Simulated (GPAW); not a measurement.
Crystal: PtSe2 (Sudovikovite).

```
Pt Se
1.0
     3.72400    0.00000    0.00000
    -1.86200    3.22508    0.00000
     0.00000    0.00000    5.06200
Pt Se
1 2
Direct
  0.00000 0.00000 0.00000
  0.66667 0.33333 0.75000
  0.33333 0.66667 0.25000
```

| Property | Result |
| --- | --- |
| Program | GPAW 26.7.0 |
| Task | relaxation of cell and atoms |
| Functional | AM05 |
| Potentials or basis | PAW data sets generated in the run's folder for this functional |
| Cutoff | 600 eV |
| Basis | pw |
| k mesh | 6 × 6 × 4 |
| Occupations | fermi-dirac, width 0.05 eV |
| Spin | no spin polarisation |

At the start: pressure 2.0 GPa; volume 20.27 Å³/atom.

Q: Where does the relaxation end?

A: Over 21 steps the energy falls by 2.3 meV/atom and the volume is 20.41 Å³/atom (+0.7 %); space group P-3m1 (No. 164, to 0.05 Å).

Step by step:
| step | energy change (eV) | largest force (eV/Å) | pressure (GPa) | volume (Å³) |
| --- | --- | --- | --- | --- |
| 1 | 0.0000 | 0.2085 | 2.02 | 60.80 |
| 2 | -0.0026 | 0.1542 | 1.53 | 60.95 |
| 3 | -0.0054 | 0.0612 | 0.69 | 61.23 |
| 4 | -0.0060 | 0.0450 | -0.28 | 61.56 |
| 5 | -0.0061 | 0.0426 | -0.27 | 61.55 |
| 6 | -0.0061 | 0.0379 | -0.24 | 61.54 |
| 7 | -0.0062 | 0.0313 | -0.19 | 61.52 |
| 8 | -0.0062 | 0.0230 | -0.13 | 61.50 |
| 9 | -0.0063 | 0.0136 | -0.07 | 61.48 |
| 10 | -0.0063 | 0.0037 | -0.01 | 61.46 |
| 11 | -0.0064 | 0.0056 | 0.05 | 61.44 |
| 12 | -0.0064 | 0.0143 | 0.09 | 61.42 |
| 13 | -0.0064 | 0.0212 | 0.12 | 61.41 |
| 14 | -0.0065 | 0.0252 | 0.12 | 61.41 |
| 15 | -0.0065 | 0.0256 | 0.08 | 61.41 |
| 16 | -0.0066 | 0.0220 | 0.01 | 61.42 |
| 17 | -0.0066 | 0.0151 | -0.08 | 61.43 |
| 18 | -0.0067 | 0.0078 | -0.17 | 61.43 |
| 19 | -0.0067 | 0.0042 | -0.22 | 61.40 |
| 20 | -0.0068 | 0.0066 | -0.20 | 61.34 |
| 21 | -0.0069 | 0.0150 | -0.11 | 61.24 |

Final structure:
```
Pt Se
1.0
     3.74940    0.00000    0.00000
    -1.87470    3.24708    0.00000
     0.00000    0.00000    5.02993
Pt Se
1 2
Direct
  0.00000 0.00000 0.00000
  0.66667 0.33333 0.74756
  0.33333 0.66667 0.25244
```

Caveat: the real-space grid changes only in steps as the cell moves.

The AM05 cell relaxation behind this (3 atoms in its input) needed 9.2 min (wall time) on one thread of Arm Neoverse V1. The host was shared, so the time is rough.
